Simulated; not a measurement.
**BaSn₂: how the free axis answers a strain**

BaSn₂, P-3m1, a = 4.761 Å, c = 5.571 Å. The structure is a COD entry; whether it is the stable form wasn't checked. The program: PBE, PAW, 420 eV, Γ-centred 9×9×6 mesh on 3 atoms, Gaussian smearing 0.01 eV; no spin polarisation. Series: biaxial strain in the a-b plane, c and atoms relaxed; x is the strain in per cent. y is the change of c in per cent of 5.571 Å.

```
x (%) y (%)
 -6.0      ?
 -4.0   4.51
 -2.0   2.08
  0.0   0.00
  2.0  -2.19
  4.0  -4.26
  6.0  -6.77
```

Q: Fit y = c1 x + c2 x² to the other rows, say what c1 measures, and predict the missing y.

A: Least squares on the rows shown. y = −1.107 x − 0.0006044 x². With no stress along c, c1 = −2C13/C33 = -1.107. With a term in x³ added, the coefficient of x becomes -1.047, 5 % less, which shows how far this figure hangs on the form. At x = -6.0 the fit asked for gives 6.62 %. The run gave 6.74 %, so the fit is 0.12 % too low, within twice the rms miss on the fitted rows (0.12 %).

Where the gap has closed, the smearing of 0.02 eV or less is narrow for a metal on this mesh.

Wall time of the runs with 3 atoms in the input, where recorded: PBE single point, 8.2 s; PBE cell relaxation (6 runs), 41 to 56 s each. They ran on one thread (processor not recorded). Each time covers all that its run computed. The program was a development build.
